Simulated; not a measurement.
Te2Au:

```
Au Te
1.0
     3.59735   -2.20730    0.00000
     3.59735    2.20730    0.00000
    -0.00336    0.00000    5.07030
Au Te
1 2
Direct
  0.00000 0.00000 0.00000
  0.31065 0.31065 0.71167
  0.68935 0.68935 0.28833
```

Base run:

```yaml
Program: an electronic-structure code
Functional: LDA
Potentials_or_basis: built-in PAW
Cutoff: 420 eV
Density_cutoff: 1680 eV
k_mesh: 5 × 5 × 4
Occupations: fermi-dirac, width 0.05 eV
Spin: spin-orbit coupling, no magnetisation
```

Its results: band gap on the k mesh none (metal or under the smearing width); pressure -4.1 GPa; largest force 0.053 eV/Å.

Question: The run is repeated on the same cell with these changes: functional from LDA to PBEsol. What comes out?

Answer: Band gap on the k mesh none (metal or under the smearing width); pressure -2.4 GPa; largest force 0.097 eV/Å.

PBEsol binds less tightly than LDA, so the same cell stands under more pressure.

Caveats: the PAW data sets come from PBE, with cores solved anew for the run's functional, which leaves a small shift of forces and pressure.

Not every run made on this cell is shown here.

Wall time of the runs with 3 atoms in the input: LDA band structure with spin-orbit coupling, 2.3 min; PBEsol band structure with spin-orbit coupling, 2.3 min. They ran on 2 threads of Arm Neoverse V1. Each time covers all that its run computed. The hosts were shared with other jobs. The program was a development build.
